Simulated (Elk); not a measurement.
## Deforming TePb

```
Te Pb
1.0
     0.00000    3.27090    3.27090
     3.27090    0.00000    3.27090
     3.27090    3.27090    0.00000
Te Pb
1 1
Direct
  0.00000 0.00000 0.00000
  0.50000 0.50000 0.50000
```

Atoms are numbered in the order listed.

The conventional cell has a = 6.542 Å, b = 6.542 Å, c = 6.542 Å, α = 90.00°, β = 90.00°, γ = 90.00°. Around Te (atom 1) lie 6 Pb at 3.27 Å. Pb (atom 2) is surrounded by 6 Te at 3.27 Å.

Structure from Materials Project entry mp-19717 (possibly hypothetical), not relaxed further.

No spin–orbit coupling, which matters for the heavy atoms here.

These are results of Elk 11.2.3 with local patches, DFT, PBE, all-electron APW+lo, Dirac cores, scalar-relativistic bands, not measurements.

The runs use a Γ-centred 6×6×6 k mesh, Fermi–Dirac smearing of 0.0272 eV, R·Kmax = 8 on the mean sphere radius, lmax = 10, no spin polarisation; no run of a second program bears this one out, and levels, gaps and moments can depend on Elk's basis and start.

x, y and z are the Cartesian axes of the cell as listed; fractional coordinates follow a strain, and an engineering shear is twice the off-diagonal strain component.

Vzz stands for the principal value of largest size of the field-gradient tensor, whatever its axis.

Spin–orbit coupling is left out, which moves gradients at and beside heavy atoms by some per cent and at worst by a factor of two.

(1) With this change (x and y strained by -3 %, z held), what becomes of the field gradients and gap?

(2) With this change (atom 2 (Pb) moved by (0.0400, 0.0000, 0.0000) Å), what becomes of the field gradients and gap?

Results:

(1) Vzz in 10²¹ V/m²: Te1 0 → 1.33 (η = 0.00), Pb2 0 → 10.09 (η = 0.00); gap on the k mesh 0.80 → 0.62 eV.

(2) Vzz in 10²¹ V/m²: Te1 0 → 0.06 (η = 0.00), Pb2 0 → -0.32 (η = 0.00); gap on the k mesh 0.80 → 0.81 eV.

Time and hardware: 3 timed runs behind this (inputs of 2 atoms) took 31 to 59 s of wall time each, on one thread of Arm Neoverse V2 (where recorded). Launch command of the longest: `OMP_NUM_THREADS=1 elk`. Some hosts were shared with other jobs, which can slow a run.
